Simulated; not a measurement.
Crystal: MgZnO2.

```
CELL_PARAMETERS angstrom
1.52181 0.87862 4.94647
-1.52181 0.87862 4.94647
0.00000 -1.75724 4.94647
ATOMIC_POSITIONS crystal
Zn 0.50000 0.50000 0.50000
Mg 0.00000 0.00000 0.00000
O 0.74709 0.74709 0.74709
O 0.25291 0.25291 0.25291
```

The cell comes from a database or a generator and needn't be the stable form of this composition.

| Quantity | Value |
| --- | --- |
| Program | unnamed code |
| Task | single point |
| Functional | PBE |
| Potentials or basis | built-in PAW |
| Cutoff | 420 eV (not typed: the program's choice for these potentials) |
| k mesh | 10 × 10 × 10 |
| Occupations | fermi-dirac, width 0.05 eV |
| Spin | no spin polarisation |

On this cell: pressure -0.6 GPa; largest force 0.081 eV/Å; band gap on the k mesh 2.40 eV, indirect (least direct gap 2.72 eV).

The same run follows on a disturbed copy (atoms moved at random, drawn with an rms of 0.05 Å):

```
Zn Mg O
1.0
     1.52181    0.87862    4.94647
    -1.52181    0.87862    4.94647
     0.00000   -1.75724    4.94647
Zn Mg O
1 1 2
Direct
  0.49247 0.51213 0.49421
  0.01657 0.01148 0.98669
  0.75102 0.74901 0.74641
  0.25076 0.26615 0.24223
```

Problem. What does the disturbed cell give?

Solution. The energy moves by +9.7 meV/atom; pressure -0.2 GPa; largest force 0.896 eV/Å; band gap on the k mesh 2.29 eV, indirect (least direct gap 2.52 eV).

Forces on the atoms (eV/Å):
```
Zn   0.062  0.027  0.768
Mg  -0.085 -0.164 -0.877
O   -0.034  0.130 -0.030
O    0.057  0.006  0.140
```

Stress tensor (GPa, compression positive):
```
 0.20  0.00 -0.12
 0.00 -0.16  0.40
-0.12  0.40 -0.69
```

A k mesh can miss the band edges.

Of two timed runs behind this (PBE single point; inputs of 4 atoms), the shorter needed 2.1 s of wall time and the longer 15 s, on 2 threads of Arm Neoverse V2. Launch command: `dft run input.yaml --threads 2 --pin off --max-ram 5120MiB --backend cpu --events-out ev --progress --plain --runs-dir out`. The hosts were shared, and the program was a development build.
